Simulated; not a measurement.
**Compressing ZrS: a fit and a missing row**

ZrS, Fm-3m, a = 5.225 Å. The structure is a COD entry; whether it is the stable form wasn't checked. The program: r2SCAN, PAW, 500 eV, Γ-centred 14×14×14 mesh on 2 atoms, Gaussian smearing 0.10 eV; no spin polarisation. Symmetry fixes shape and atoms, so the cell is only scaled; pressure is positive in compression.

```tsv
V (Å³/atom)	P (GPa)
15.690	?
16.225	16.21
16.760	9.89
17.295	4.52
17.830	-0.04
18.365	-3.91
18.900	-7.19
19.613	-10.80
```

Q: Take V0 = 17.830 Å³/atom, count pressures from its P0 = -0.04 GPa, fit the third-order Birch–Murnaghan form to the other rows, and predict the missing pressure.

A: With the Eulerian strain f = ½[(V0/V)^(2/3) − 1] and y = (P − P0)/[3f(1 + 2f)^(5/2)], the form is the line y = B0 + 1.5 B0 (B0′ − 4) f. Rows (f, y): 0.03245, 142.6; 0.02106, 141.8; 0.01026, 140.8; -0.00976, 138.8; -0.01905, 137.9; -0.03078, 136.6. Means f = 0.0006967, y = 139.75; Σ(Δf)² = 0.003004, ΣΔfΔy = 0.2879; the slope is their ratio. y = 139.7 + 95.82 f GPa, so B0 = 139.7 GPa and B0′ = 4 + 2 × (95.82)/(3 × 139.7) = 4.46. At V = 15.690, f = 0.04449, y = 143.96 and P = 23.74 GPa. The run gave 23.65 GPa, so the fit is 0.09 GPa too high, a small miss on the scale of the series.

Wall time of the runs with 2 atoms in the input, where recorded: r2SCAN single point (7 runs), 4.2 to 8.5 s each; r2SCAN cell relaxation, 30 s. They ran on one thread of Arm Neoverse V2 or Intel Xeon Platinum 8559C (Emerald Rapids). This isn't a like-for-like benchmark. The hosts were shared, and the program was a development build.
